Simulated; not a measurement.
A (100) slab of FeCo (Pm-3m (No. 221)), 8 planes, outer planes Co (top) and Fe (bottom), with 8 atoms (Fe4Co4) in a surface cell of A = 7.842 Å², as cut from the bulk:

```yaml
crystal:
  lattice:
    - [2.80042, 0.00000, 0.00000]
    - [0.00000, 2.80042, 0.00000]
    - [0.00000, 0.00000, 24.80146]
  atoms:
    - { symbol: Fe, position: [0.50000, 0.50000, 0.30240] }
    - { symbol: Co, position: [0.00000, 0.00000, 0.35886] }
    - { symbol: Fe, position: [0.50000, 0.50000, 0.41531] }
    - { symbol: Co, position: [0.00000, 0.00000, 0.47177] }
    - { symbol: Fe, position: [0.50000, 0.50000, 0.52823] }
    - { symbol: Co, position: [0.00000, 0.00000, 0.58469] }
    - { symbol: Fe, position: [0.50000, 0.50000, 0.64114] }
    - { symbol: Co, position: [0.00000, 0.00000, 0.69760] }
```

All numbers below come from DFT PBEsol, scalar-relativistic, plane waves, PAW. Settings: cutoff 420 eV, Γ-centred mesh 12×12×1 on the computed 8-atom cell, Gaussian smearing of 0.10 eV; collinear spin from starting moments 2.99 1.98 2.99 1.98 2.99 1.98 2.99 1.98 μB. A dipole correction removes the field between periodic images along c.

Against the same 8 atoms in the bulk, the slab as cut lies 3.000 eV higher and the relaxed slab 2.883 eV higher.

(1) Work out the surface energy before and after relaxation.

(2) What is the ideal work of this cut, per area?

Only parallel moments were tried here.

Results:

(1) The slab has two faces, so γ = (E_slab − N·E_bulk)/(2A), the mean of both. As cut: 3.000/(2 × 7.842) = 0.1913 eV/Å², and 1 eV/Å² = 16.02 J/m², so γ = 3.06 J/m². Relaxed: 2.883/(2 × 7.842) = 0.1838 eV/Å² = 2.94 J/m². Relaxation recovers 4 % of the cost of cutting.

(2) Griffith's ideal work is 2γ: 6.13 J/m² if the new faces stay rigid, 5.89 J/m² if they relax. One thickness was run, 8 planes, so γ can still shift with it.

Opening FeCo along (100) is costly, and almost all of the cost is electronic. The cut removes half of the nearest neighbours of each surface atom, and in the B2 order every one of those lost contacts is an Fe–Co bond with strong d–d hybridisation. Relaxation lowers γ only from 3.06 to 2.94 J/m², since shifts of the atoms can strengthen the remaining back bonds but cannot replace the missing neighbours. Narrower d bands at the surface usually enhance the exchange splitting, which probably offsets part of the lost bonding energy.

Because separating adjacent Fe and Co planes creates one face of each kind, the sum of the two face energies is exactly what this cleavage requires, even though the share of each element remains undetermined. The relaxed value of 5.89 J/m² is the reversible work for clean faces that keep the in-plane periodicity of the bulk. It doesn't conflict with the known brittleness of ordered FeCo, which also depends on dislocation mobility and grain-boundary cohesion, neither of which is tested by an ideal cut.

Wall time of the runs, where recorded: PBEsol cell relaxation (2 atoms), 12 s; PBEsol single point (2 runs, 2 to 8 atoms), 3.2 to 91 s each; PBEsol relaxation (8 atoms), 4 min. They ran on 2 threads of various AMD EPYC and Intel Xeon processors. Launch command: `dft run input.yaml --threads 2 --pin off --max-ram 5120MiB --backend cpu --events-out ev --progress --plain --runs-dir out`. Each time covers all that its run computed. The hosts were shared, so the times are rough. The program was a development build.
